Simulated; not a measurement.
# PtS (P4_2/mmc): settings compared, part 2 of 2

**4. Relaxation of cell and atoms, PBE+D3(BJ)-ATM**

input.yaml

```yaml
crystal:
  lattice:
    - [3.49446173, 0.0, 0.0]
    - [0.0, 3.49446173, 0.0]
    - [0.0, 0.0, 6.11629389]
  atoms:
    - { symbol: Pt, position: [0.0, 0.5, 0.0] }
    - { symbol: Pt, position: [0.5, 0.0, 0.5] }
    - { symbol: S, position: [0.0, 0.0, 0.25] }
    - { symbol: S, position: [0.0, 0.0, 0.75] }
hamiltonian:
  xc: pbe
  pseudopotentials: { kind: paw }
  dispersion: d3bjatm
kpoints:
  mp_grid: { grid: [8, 8, 5] }
scf:
  occupations: { method: fermi_dirac, width: 0.05 }
output:
  forces: true
  stress: true
  eigenvalues: true
  write_density: true
  write_potential: true
  elf: true
  volumetric_format: npy
relax:
  f_tol: 0.01
  max_steps: 40
  cell: { stress_tol: 0.05 }
```

Potentials or basis: built-in PAW.

Launch:

```console
> dft run input.yaml --threads 2 --pin off --max-ram 5632MiB --backend cpu --events-out ev --progress --plain --runs-dir out
```

The log of the run:

```text
Warning: RAYON_NUM_THREADS=2 ignored (pool sized by the plan → 2); use --threads N
Engine: dft, x86_64-unknown-linux-gnu
Pseudopotentials: kind: paw
Pseudopotential: Pt, paw, valence charge 18, recommended cutoff 420 eV (normal), Pt.paw
Pseudopotential: S, paw, valence charge 6, recommended cutoff 420 eV (normal), S.paw
Functional definition: PBE
  parameter kappa = 0.804
  parameter beta = 0.06672455060314922
  exchange = pbe_x(kappa = kappa, mu = beta*pi^2/3)
  correlation = pbe_c(beta = beta)
Crystal: 4 atoms, lattice volume = 74.688 Å³
Basis set: ecut = 420 eV, 1449 PW (Γ), exchange–correlation on 48×48×90 points (8 copies of the dense FFT grid, shifted against one another)
Bands: 29, of which v1, the nominal top of the filled ones, is band 24 counted from 1 (23 counted from 0)
Symmetry: 16 space group operations
Space group: P42/mmc (ITA 131), of the structure as read, at distance tolerance 4.2e-5 Å
k-points: 45 of 320
[... 70 lines left out ...]
  E_ewald      = -4969.471680
  E_disp       = -1.716745  (pairwise vdW)
  E_smearing   = -0.000111  (= −TS)
  E_closure    = -0.000000  (closes the sum)
  Σ components = -26853.594274   (vs F -26853.594274, Δ=0.00e0)
--- Forces (eV/Å), atoms counted from 1 ---
  atom   1  Pt     0.00000000     0.00000000     0.00000000
  atom   2  Pt     0.00000000     0.00000000     0.00000000
  atom   3  S      0.00000000     0.00000000    -0.00000000
  atom   4  S      0.00000000     0.00000000     0.00000000
  max |Σ_I F_I| component: 4.10e-29 eV/Å
--- Stress (GPa, compression-positive) ---
       -0.000658       0.000000       0.000000
        0.000000      -0.000658       0.000000
        0.000000       0.000000       0.001992
  P = ⅓ Tr σ = 0.0002 GPa (0.002 kbar)
--- Band table (eV; the first three rows and the last of 45) ---
  k-point 0: bands = ["-85.7604", "-85.7603", "-40.3181", "-40.3181", "-40.2338", "-40.2238", "-39.4653", "-39.4653", "-3.0592", "-0.8966", "3.5406", "6.1081", "6.1081", "8.0968", "9.0338", "9.4570", "9.6564", "9.6564", "10.2043", "10.2043", "10.2517", "10.4637", "10.5574", "10.8887", "15.8274", "15.8274", "16.0600", "17.6313", "19.3767"]
  k-point 1: bands = ["-85.7604", "-85.7603", "-40.3181", "-40.3181", "-40.2329", "-40.2248", "-39.4653", "-39.4653", "-2.9189", "-1.2309", "4.0773", "6.1301", "6.1301", "7.7803", "9.1187", "9.1722", "9.1722", "9.3530", "10.2796", "10.3422", "10.5268", "10.6338", "10.9105", "10.9105", "15.1890", "15.1890", "16.5988", "17.8600", "19.2955"]
  k-point 2: bands = ["-85.7604", "-85.7604", "-40.3181", "-40.3181", "-40.2304", "-40.2273", "-39.4653", "-39.4653", "-2.5127", "-1.8977", "5.3143", "6.1678", "6.1678", "6.7225", "8.7952", "8.7952", "9.3007", "9.3378", "10.1355", "10.2365", "10.3538", "10.4482", "11.8451", "11.8451", "14.1248", "14.1248", "17.6549", "18.2504", "18.9360"]
  k-point 44: bands = ["-85.7598", "-85.7598", "-40.3398", "-40.3382", "-40.2252", "-40.2252", "-39.4781", "-39.4774", "-1.2763", "-1.2169", "5.8278", "5.8278", "6.5122", "6.7483", "6.9184", "6.9184", "9.3116", "9.7496", "10.0156", "10.0156", "11.1178", "11.1178", "12.2034", "12.2034", "13.6631", "14.6280", "15.1341", "16.3851", "18.2989"]
--- Relaxed structure (3 steps of the walk, 3 accepted, 1 SCFs on fresh bases) ---
  F+E_penalty+E_count = -26853.59427411 eV   max|allowed force component| = 8.327e-17 eV/Å   (the final SCF, on the basis selected at the relaxed cell)
  cell:  # Å, volume = 74.1773 Å³
    - [3.4831478522402035, -1.598101896009879e-34, 0.0]
    - [-1.598101896009879e-34, 3.4831478522402035, 0.0]
    - [0.0, 0.0, 6.114024684928516]
  atoms:
    - { symbol: Pt, position: [-2.7126313513901113e-35, 0.5, 1.5744256072587416e-35] }
    - { symbol: Pt, position: [0.5, 4.30576404982558e-37, 0.5] }
    - { symbol: S, position: [1.3778444959441835e-35, 4.3057640498255736e-37, 0.25] }
    - { symbol: S, position: [1.3778444959441835e-35, -1.291729214947672e-36, 0.75] }
```

rho_z.tsv:

```text
# z_ang	rho[e/angstrom^3]
# format = dft-planar-average/11
# lattice	3.483147852	-0.000000000	0.000000000
# lattice	-0.000000000	3.483147852	0.000000000
# lattice	0.000000000	0.000000000	6.114024685
# sites	4
# site	78	-0.000000000	1.741573926	0.000000000
# site	78	1.741573926	-0.000000000	3.057012342
# site	16	0.000000000	0.000000000	1.528506171
# site	16	0.000000000	-0.000000000	4.585518514
0.000000	1.346187e0
0.135867	1.280441e0
0.271734	1.110898e0
0.407602	8.937491e-1
0.543469	6.809298e-1
0.679336	5.143125e-1
[... 37 lines left out ...]
5.842290	1.110898e0
5.978157	1.280441e0
```

It took 7.2 s on 2 threads of Intel Xeon Platinum 8488C (Sapphire Rapids), shared host; peak memory 0.45 GiB.

What came out:

| Quantity | Value |
| --- | --- |
| Free energy | -26853.5943 eV |
| Relaxed volume | 18.54 Å³/atom |
| Relaxed cell | a = 3.483 Å, b = 3.483 Å, c = 6.114 Å, α = 90.00°, β = 90.00°, γ = 90.00° |
| Space group after relaxing (to 0.05 Å) | P4_2/mmc (No. 131) |
| Energy gained by relaxing | 0.4 meV/atom |
| Ionic steps | 4 |
| Pressure after relaxing | 0.0 GPa |
| Band gap on the k mesh | 0.48 eV, direct |

Step by step:
```csv
step,energy change (eV),largest force (eV/Å),volume (Å³)
1,0.0000,0.0000,74.69
2,-0.0016,0.0000,74.12
3,-0.0016,0.0000,74.18
4,-0.0014,0.0000,74.18
```

Final structure:
```
Pt S
1.0
     3.48315    0.00000    0.00000
     0.00000    3.48315    0.00000
     0.00000    0.00000    6.11402
Pt S
2 2
Direct
  0.00000 0.50000 0.00000
  0.50000 0.00000 0.50000
  0.00000 0.00000 0.25000
  0.00000 0.00000 0.75000
```

Caveat: odd divisions of the mesh miss points on the zone boundary, where band edges often lie, so the gap on the mesh can be too wide; the plane-wave basis is chosen anew once the cell has moved, so the energies of steps on either side of that aren't comparable; spin-orbit coupling is left out, which moves the levels of the heavy elements.

**5. Relaxation of cell and atoms, PBE+D4**

input.yaml, as its differences from that of step 4:

```diff
@@ -13,3 +13,3 @@
   pseudopotentials: { kind: paw }
-  dispersion: d3bjatm
+  dispersion: d4
 kpoints:
@@ -22,6 +22,2 @@
   eigenvalues: true
-  write_density: true
-  write_potential: true
-  elf: true
-  volumetric_format: npy
 relax:
```

Launch:

```console
> dft run input.yaml --threads 2 --pin off --max-ram 5632MiB --backend cpu --events-out ev --progress --plain --runs-dir out
```

Wall time 7.2 s (2 threads of Intel Xeon Platinum 8488C (Sapphire Rapids), shared host); peak memory 0.45 GiB.

It converged, with:

| Quantity | Value |
| --- | --- |
| Free energy | -26853.8647 eV |
| Relaxed volume | 18.46 Å³/atom |
| Relaxed cell | a = 3.475 Å, b = 3.475 Å, c = 6.114 Å, α = 90.00°, β = 90.00°, γ = 90.00° |
| Space group after relaxing (to 0.05 Å) | P4_2/mmc (No. 131) |
| Energy gained by relaxing | 1.0 meV/atom |
| Ionic steps | 4 |
| Pressure after relaxing | 0.0 GPa |
| Band gap on the k mesh | 0.49 eV, direct |

Step by step:
```
step  energy change (eV)  largest force (eV/Å)  volume (Å³)
   1              0.0000                0.0000        74.69
   2             -0.0040                0.0000        73.75
   3             -0.0041                0.0000        73.85
   4             -0.0039                0.0000        73.85
```

Final structure:
```
Pt S
1.0
     3.47548    0.00000    0.00000
     0.00000    3.47548    0.00000
     0.00000    0.00000    6.11427
Pt S
2 2
Direct
  0.00000 0.50000 0.00000
  0.50000 0.00000 0.50000
  0.00000 0.00000 0.25000
  0.00000 0.00000 0.75000
```

Levels at points of the mesh, in eV from the valence-band top:
```csv
k point,band 21,band 22,band 23,band 24,band 25,band 26,band 27,band 28
"(0.00, 0.00, 0.00)",-2.13,-1.94,-1.83,-1.51,3.46,3.46,3.71,5.25
"(0.00, -0.50, 0.00)",-2.12,-0.96,-0.44,-0.34,1.33,2.66,2.83,5.06
"(-0.50, -0.50, 0.00)",-2.31,-1.92,0.00,0.00,0.49,1.32,4.32,5.89
```

Caveat: odd divisions of the mesh miss points on the zone boundary, where band edges often lie, so the gap on the mesh can be too wide; the plane-wave basis is chosen anew once the cell has moved, so the energies of steps on either side of that aren't comparable; spin-orbit coupling is left out, which moves the levels of the heavy elements.

**6. Summary**

```csv
level,gap on the mesh (eV),pressure (GPa),relaxed volume (Å³/atom)
PBE,0.42,0.0,19.06
PBE+D3(BJ),0.50,0.0,18.44
PBE+D3(BJ)-ATM,0.48,0.0,18.54
PBE+D4,0.49,0.0,18.46
```

Alike in all rows: task relaxation of cell and atoms; potentials or basis built-in PAW; no spin polarisation; cell relaxed; k mesh 8 × 8 × 5; cutoff (eV) 420; smearing fermi-dirac 0.05 eV.

Caveats: odd divisions of the mesh miss points on the zone boundary, where band edges often lie, so the gap on the mesh can be too wide; the plane-wave basis is chosen anew once the cell has moved, so the energies of steps on either side of that aren't comparable; spin-orbit coupling is left out, which moves the levels of the heavy elements.

Total energies depend on the potentials used, so only differences within one code and one set of settings carry meaning.
